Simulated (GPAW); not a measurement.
The system is TiS2.

```xyz
3
Lattice="3.4120 0.0000 0.0000 -1.7060 2.9549 0.0000 0.0000 0.0000 5.6950" Properties=species:S:1:pos:R:3 pbc="T T T"
Ti    0.0000    0.0000    0.0000
S     1.7060    0.9850    4.2713
S     0.0000    1.9699    1.4238
```

| Quantity | Value |
| --- | --- |
| Program | GPAW 26.7.0 |
| Task | relaxation of cell and atoms |
| Functional | PBEsol |
| Potentials or basis | PAW data sets generated in the run's folder for this functional |
| Cutoff | 600 eV |
| Basis | pw |
| k mesh | 9 × 9 × 5 |
| Occupations | fermi-dirac, width 0.05 eV |
| Spin | no spin polarisation |

At the start: pressure -3.5 GPa; volume 19.14 Å³/atom.

Problem. Where does the relaxation end?

Solution. Over 11 steps the energy falls by 7.3 meV/atom and the volume is 18.07 Å³/atom (-5.6 %); space group P-3m1 (No. 164, to 0.05 Å).

The path:
```
step  energy change (eV)  largest force (eV/Å)  pressure (GPa)  volume (Å³)
   1              0.0000                0.2281           -3.51        57.42
   2             -0.0074                0.1267           -2.75        57.07
   3             -0.0169                0.1829           -0.28        55.95
   4             -0.0180                0.1764           -0.20        55.84
   5             -0.0226                0.0090           -0.01        54.89
   6             -0.0228                0.0142           -0.07        54.97
   7             -0.0228                0.0140           -0.10        54.98
   8             -0.0230                0.0121           -0.21        54.95
   9             -0.0229                0.0081           -0.27        54.80
  10             -0.0224                0.0019           -0.21        54.43
  11             -0.0220                0.0001           -0.09        54.22
```

Final structure:
```
CELL_PARAMETERS angstrom
3.34925 0.00000 0.00000
-1.67463 2.90054 0.00000
0.00000 0.00000 5.58172
ATOMIC_POSITIONS crystal
Ti 0.00000 0.00000 0.00000
S 0.66667 0.33333 0.74393
S 0.33333 0.66667 0.25607
```

Caveat: the real-space grid changes only in steps as the cell moves.

Run time: the PBEsol cell relaxation behind this (3 atoms in its input) took 6.1 min of wall time on one thread of Arm Neoverse V1. The host was shared with other jobs.
